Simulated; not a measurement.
Computed with an electronic-structure code, DFT PBE, scalar-relativistic, plane waves, PAW. Settings: cutoff 420 eV, Γ-centred meshes spaced at most about 0.3 Å⁻¹, and about 0.25 Å⁻¹ or finer for metals (2π included), Gaussian smearing. No spin polarisation.

Each guess is relaxed in cell and atoms at zero pressure, on a coarse mesh first where it starts far from rest and then on a converged one. The steps can't lower the symmetry of the start, but it can rise. Energies are static (0 K, no zero-point motion).

This guess for PtS2 isn't its lowest structure:

```
CELL_PARAMETERS angstrom
4.63967 0.00000 0.00000
0.00000 4.63967 0.00000
0.00000 0.00000 6.94311
ATOMIC_POSITIONS crystal
Pt 0.00000 0.00000 0.00000
Pt 0.50000 0.50000 0.50000
S 0.75000 0.75000 0.75000
S 0.25000 0.25000 0.75000
S 0.75000 0.25000 0.25000
S 0.25000 0.75000 0.25000
```

Q: Where does the relaxation end?

A: P4_2/nnm at 24.9 Å³/atom → Pn-3m (anti-cuprite type) at 23.5 Å³/atom. Conventional cell: a = 5.205 Å. Pt is surrounded by 4 S at 2.25 Å; S has 2 Pt at 2.25 Å.

```cif
data_structure
_symmetry_space_group_name_H-M 'Pn-3m:1'
_symmetry_Int_Tables_number 224
_cell_length_a 5.2053
_cell_length_b 5.2053
_cell_length_c 5.2053
_cell_angle_alpha 90.000
_cell_angle_beta 90.000
_cell_angle_gamma 90.000
_cell_volume 141.04
loop_
_atom_site_label
_atom_site_type_symbol
_atom_site_symmetry_multiplicity
_atom_site_Wyckoff_symbol
_atom_site_fract_x
_atom_site_fract_y
_atom_site_fract_z
_atom_site_occupancy
Pt1 Pt 2 a 0.00000 0.00000 0.00000 1
S1 S 4 c 0.75000 0.75000 0.75000 1
```

Q: How far does this end lie above the lowest form of PtS2 relaxed in the same way, and what is that form?

A: It lies 0.82 eV/atom above the lowest of the 10 forms computed, a structure that the Crystallography Open Database (COD) lists, of the cadmium iodide type. Space group P-3m1 (No. 164), trigonal, a = 3.577 Å, c = 6.497 Å. Pt has 6 S at 2.40 Å; S is surrounded by 3 Pt at 2.40 Å. That form has 24.0 Å³/atom and a gap of 1.49 eV on its mesh; the guess's end has none. Counting S atoms around Pt (those within 1.25 times the shortest such distance or 1.15 times the sum of covalent radii), the guess's end has Pt 4 and the lowest form has Pt 6.

No dispersion correction is applied, so the spacing and binding between layers, chains or molecules are poorly described (P-3m1), and this can change margins and order among such cells. Spin–orbit coupling, which can matter for Pt, is left out. Kohn–Sham gaps at this level usually fall short of measured ones. Some structure types and database cells were kept out of the candidates from the start, so a known form may be missing.

The relaxation ends in a cubic network far above the layered form, and the coordination of Pt probably explains most of the gap in energy. In the octahedral sites of the cadmium iodide type, Pt(IV) is low-spin d⁶, with filled t2g-derived states below empty eg-derived ones, which fits the computed band gap. Fourfold, tetrahedral coordination gives up this closed subshell and leaves the upper t2 set partly filled, in keeping with the missing gap. Sulfur also loses out, as its linear bridges replace the pyramidal threefold bonding it favours. The shorter Pt–S bonds, 2.25 against 2.40 Å, reflect fewer bonds per atom, not a more stable framework.

The cubic form's smaller volume is no sign of better packing: the layered cell's c of 6.497 Å is well above the measured value, most likely because interlayer attraction is underestimated. Whether the cubic network is even a local minimum remains open, since a partly filled t2 set invites a Jahn–Teller distortion.
